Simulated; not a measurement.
The guess for BW was made by a generator: random cell by space group and Wyckoff sites (P6mm, No. 183). Lengths were set from tabulated atomic sizes, so they are only a guess.

```cif
data_structure
_symmetry_space_group_name_H-M 'P6mm'
_symmetry_Int_Tables_number 183
_cell_length_a 3.4582
_cell_length_b 3.4582
_cell_length_c 2.8474
_cell_angle_alpha 90.000
_cell_angle_beta 90.000
_cell_angle_gamma 120.000
_cell_volume 29.49
loop_
_atom_site_label
_atom_site_type_symbol
_atom_site_symmetry_multiplicity
_atom_site_Wyckoff_symbol
_atom_site_fract_x
_atom_site_fract_y
_atom_site_fract_z
_atom_site_occupancy
B1 B 1 a 0.00000 0.00000 0.87535 1
W1 W 1 a 0.00000 0.00000 0.40417 1
```

Theory: DFT PBE, scalar-relativistic, plane waves, PAW. Cutoff 420 eV, Gaussian smearing, Γ-centred meshes. Cell and atoms relax first on a coarse mesh and then on a finer one. In between, the cell is made exact in the group found at 0.06 Å. In metals the finer mesh still leaves noise of several meV/atom or more. The steps can't lower the symmetry of their start. No spin polarisation.

A guess keeps its type if space group and coordination stay and the shape of the cell changes little (axis ratios within about 15 %, angles within 6°); the volume may change.

Question: Does it keep its structure type, or change into something else?

Answer: It doesn't keep its type. The symmetry goes from P6mm (No. 183) to P6/mmm (No. 191). The volume per atom shrinks by 3.3 %, from 14.7 to 14.3 Å³. The shortest distance goes from 1.34 Å (B–W) to 2.21 Å (B–W). Counting neighbours within 15 % of an atom's shortest distance, the start has B 2, W 2 and the end B 2, W 2. In detail, at the end B has 2 W at 2.21 Å and 6 B at 2.73 Å; W is surrounded by 2 B at 2.21 Å and 6 W at 2.73 Å.

```yaml
crystal:
  lattice:
    - [2.72703, 0.00000, 0.00000]
    - [-1.36351, 2.36167, 0.00000]
    - [0.00000, 0.00000, 4.42744]
  atoms:
    - { symbol: B, position: [0.00000, 0.00000, 0.50000] }
    - { symbol: W, position: [0.00000, 0.00000, 0.00000] }
```

The zero of energy is the elements' standard structures at the same level; no fitted shifts are applied.

Question: At what energy does it end?

Answer: +1.59 eV/atom. It can't be a ground state, since the elements alone are lower.

The last run used a 24×24×12 mesh (in the run's order of axes) for its 2-atom cell and Gaussian smearing of 0.10 eV. These runs have no spin–orbit coupling, which can matter for W. The cell is a metal run without spin; a magnetic state may lie lower. Symmetry constrained the relaxation, so the result can be a saddle point. Another cell of BW relaxed alike, in Cmcm (a Materials Project cell), lies 1.95 eV/atom lower, so this cell isn't the stable form at this level.

Wall-clock times, where recorded: PBE single point (2 atoms), 1.4 s; PBE cell relaxation (3 runs, 2 to 4 atoms), 30 s to 3.2 min each. They ran on one thread of Intel Xeon Platinum 8259CL (Skylake/Cascade Lake). Launch command: `dft run input.yaml --threads 1 --pin off --max-ram 2560MiB --backend cpu --events-out ev --progress --plain --runs-dir out`. This isn't a like-for-like benchmark. The hosts were shared with other jobs. The program was a development build.
